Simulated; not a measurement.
## ZnS with Li replacing Zn — gradients around a point defect

Defect: Li replacing Zn, cell charge -1, 48 atoms; a supercell of ZnS (space group P6_3mc) built from a structure deposited in the COD, with all atoms left at the host's positions.

```
CELL_PARAMETERS angstrom
7.64540 0.00000 0.00000
-5.73405 9.93167 0.00000
0.00000 0.00000 12.52000
ATOMIC_POSITIONS crystal
Zn 0.00000 0.00000 0.00000
Zn 0.00000 0.33333 0.00000
Zn 0.00000 0.66667 0.00000
Zn 0.50000 0.00000 0.00000
Zn 0.50000 0.33333 0.00000
Zn 0.50000 0.66667 0.00000
Zn 0.00000 0.00000 0.50000
Zn 0.00000 0.33333 0.50000
Zn 0.00000 0.66667 0.50000
Zn 0.50000 0.00000 0.50000
Zn 0.50000 0.33333 0.50000
Zn 0.50000 0.66667 0.50000
Li 0.16667 0.22222 0.25000
Zn 0.16667 0.55556 0.25000
Zn 0.16667 0.88889 0.25000
Zn 0.66667 0.22222 0.25000
Zn 0.66667 0.55556 0.25000
Zn 0.66667 0.88889 0.25000
Zn 0.33333 0.11111 0.75000
Zn 0.33333 0.44444 0.75000
Zn 0.33333 0.77778 0.75000
Zn 0.83333 0.11111 0.75000
Zn 0.83333 0.44444 0.75000
Zn 0.83333 0.77778 0.75000
S 0.00000 0.00000 0.18750
S 0.00000 0.33333 0.18750
S 0.00000 0.66667 0.18750
S 0.50000 0.00000 0.18750
S 0.50000 0.33333 0.18750
S 0.50000 0.66667 0.18750
S 0.00000 0.00000 0.68750
S 0.00000 0.33333 0.68750
S 0.00000 0.66667 0.68750
S 0.50000 0.00000 0.68750
S 0.50000 0.33333 0.68750
S 0.50000 0.66667 0.68750
S 0.16667 0.22222 0.43750
S 0.16667 0.55556 0.43750
S 0.16667 0.88889 0.43750
S 0.66667 0.22222 0.43750
S 0.66667 0.55556 0.43750
S 0.66667 0.88889 0.43750
S 0.33333 0.11111 0.93750
S 0.33333 0.44444 0.93750
S 0.33333 0.77778 0.93750
S 0.83333 0.11111 0.93750
S 0.83333 0.44444 0.93750
S 0.83333 0.77778 0.93750
```

Sites (sets of like atoms) are named by element and the number of their first atom in this list.

The defect sits at fractional position (0.1667, 0.2222, 0.2500).

Computed with an electronic-structure code: DFT, PBE, plane waves and PAW, scalar-relativistic, 420 eV cutoff, Γ-centred 3×2×2 k-points, Fermi–Dirac smearing 0.01 eV, cell charge -1.

V_zz is the principal component of the electric field gradient with the largest magnitude, η = (V_xx − V_yy)/V_zz and C_Q = eQV_zz/h.

Moments used: Q(7Li) = -40.10 mb; Q(33S) = -69.40 mb; Q(67Zn) = 122.0 mb.

The last gradient column comes from a run on the pure host: its own cell of 8 atoms at the same lattice, PBE, 10×10×3 k-points, atoms as given. Small differences can come from the two k-meshes.

Q: What gradients do the nuclei at and around the defect feel?

A: The run is not spin-polarised.

| site | atoms alike | distance (Å) | to the next image (Å) | V_zz (10²¹ V/m²) | η | C_Q (MHz) | V_zz (η) in the pure host |
| --- | --- | --- | --- | --- | --- | --- | --- |
| Li | 1 | 0.00 | 7.65 | 0.008 | 0.24 | -0.008 | Zn 0.007 (0.00) |
| S26 | 1 | 2.34 | 5.89 | -7.82 | 0.13 | 13.1 | 0.098 (0.00) |
| S25 | 1 | 2.34 | 8.00 | -7.51 | 0.10 | 12.6 | 0.098 (0.00) |
| S29 | 1 | 2.34 | 5.89 | -7.82 | 0.13 | 13.1 | 0.098 (0.00) |
| S37 | 1 | 2.35 | 8.00 | -7.07 | 0.04 | 11.9 | 0.18 (0.00) |
| Zn15 | 1 | 3.82 | 6.62 | -1.00 | 0.75 | -2.94 | 0.007 (0.00) |
| S33 | 1 | 8.01 | 8.01 | -0.23 | 0.96 | 0.381 | 0.098 (0.00) |
| Zn21 | 1 | 8.56 | 8.56 | -0.089 | 0.40 | -0.263 | 0.007 (0.00) |

The nearest sites are listed, then the nearest (where missing) and the farthest of each element: 8 of 48 sites, with |V_zz| up to 1.40 on the others.

Against the pure host, among the host's own atoms, the gradient tensor moves most on S29 at 2.34 Å, by 7.79 along its most changed direction (V_zz from 0.098 to -7.82, now along another axis); on Zn21, the farthest listed (8.56 Å), it moves by 0.10. On S26, S25 and S29 the largest value lies along another axis than in the host, so the two V_zz can't be compared directly. On S37 the defect's part outweighs the host's, and V_zz turns sign along the same axis.

The impurity has 4 S at 2.34–2.35 Å.

The defect repeats with the cell of 48 atoms, so it feels its images. S33 and Zn21 lie about as near to a second image as to the first, so V_zz and η there (zeros too) aren't those beside a lone defect. The shape of the repeated cell lowers the symmetry of the defect's site from 3m to 1, so η and the spread among like neighbours partly reflect the cell. A uniform background compensates the cell's charge. The neighbours have not yet relaxed around the defect (largest force 0.50 eV/Å), and relaxing can change the values around it severalfold. Where η is near 1 the sign of V_zz means little.

Cost: of two timed runs behind this (inputs of 8 to 48 atoms), the shorter took 47 s of wall time and the longer 1.9 min, on 1 to 4 threads of Arm Neoverse N1 or Arm Neoverse V1. Launch command of the longer: `dft run input.yaml --threads 4 --pin off --max-ram 8192MiB --backend cpu --events-out ev --progress --plain --runs-dir out`. The machines were shared, so the times are rough. The program was a development build.
